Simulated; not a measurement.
**LaSb: a single-point run**

Wanted: a converged single-point run for LaSb, and a check of what comes out. The structure is shown as the input types it.

Program: an electronic-structure code. Level of theory: DFT, PBE, all-electron PAW with datasets made for the crystal, scalar-relativistic. These are calculated values, not measurements.

## (1) The starting structure

It takes space group P4/mmm (No. 123, tetragonal). Conventional cell: a = 4.170 Å, b = 4.170 Å, c = 3.504 Å, α = 90.00°, β = 90.00°, γ = 90.00°. Around La (site symmetry 4/mmm) lie 8 Sb at 3.43 Å and 2 La at 3.50 Å. Sb (site symmetry 4/mmm) is surrounded by 8 La at 3.43 Å and 2 Sb at 3.50 Å.

Coordinates:

```cif
data_structure
_symmetry_space_group_name_H-M 'P 1'
_symmetry_Int_Tables_number 1
_cell_length_a 4.1705
_cell_length_b 4.1705
_cell_length_c 3.5037
_cell_angle_alpha 90.000
_cell_angle_beta 90.000
_cell_angle_gamma 90.000
_cell_volume 60.94
loop_
_atom_site_label
_atom_site_type_symbol
_atom_site_fract_x
_atom_site_fract_y
_atom_site_fract_z
_atom_site_occupancy
La1 La 0.00000 0.00000 0.00000 1
Sb1 Sb 0.50000 0.50000 0.50000 1
```

## (2) Input and run

Contents of input.yaml:

```yaml
crystal:
  lattice:
    - [4.170496, 0.0, 0.0]
    - [0.0, 4.170496, 0.0]
    - [0.0, 0.0, 3.503707]
  atoms:
    - { symbol: La, position: [0.0, 0.0, 0.0] }
    - { symbol: Sb, position: [0.5, 0.5, 0.5] }
kpoints:
  mp_grid: { grid: [9, 9, 10] }
scf:
  occupations: { method: fixed }
  max_iter: 100
hamiltonian:
  xc: pbe
  pseudopotentials: { kind: all_electron, datasets: crystal }
output:
  forces: true
  stress: true
  eigenvalues: true
  efg: { contact_densities: true }
```

Started as:

```bash
dft run input.yaml --threads 1 --pin off --max-ram 2048MiB --backend cpu --events-out ev --progress --plain --runs-dir out
```

What happens when this is run?

This run ends as converged, with warnings (band overlap at count, crystal datasets made, gradients without spin orbit). Its log warns: «a fill by count may have filled part of one level: at k-index 1 the highest filled band, 14.453199 eV, and the lowest empty band, 14.453200 eV, stand 1.279e-6 eV apart ...»

The suspect setting: scf.occupations.method is fixed; scf.occupations.width is missing. The risk: fixed occupations where they can't hold. It still converged here, which does not make the setting sound.

Run again and compare: set scf.occupations.method to fermi_dirac and scf.occupations.width to 0.05.

Time and hardware: of two timed runs behind this (inputs of 2 atoms), the shorter needed 9.6 s of wall time and the longer 10 s, on one thread of Intel Xeon 6975P-C (Granite Rapids). The hosts were shared, so the times are rough. The program was a development build.
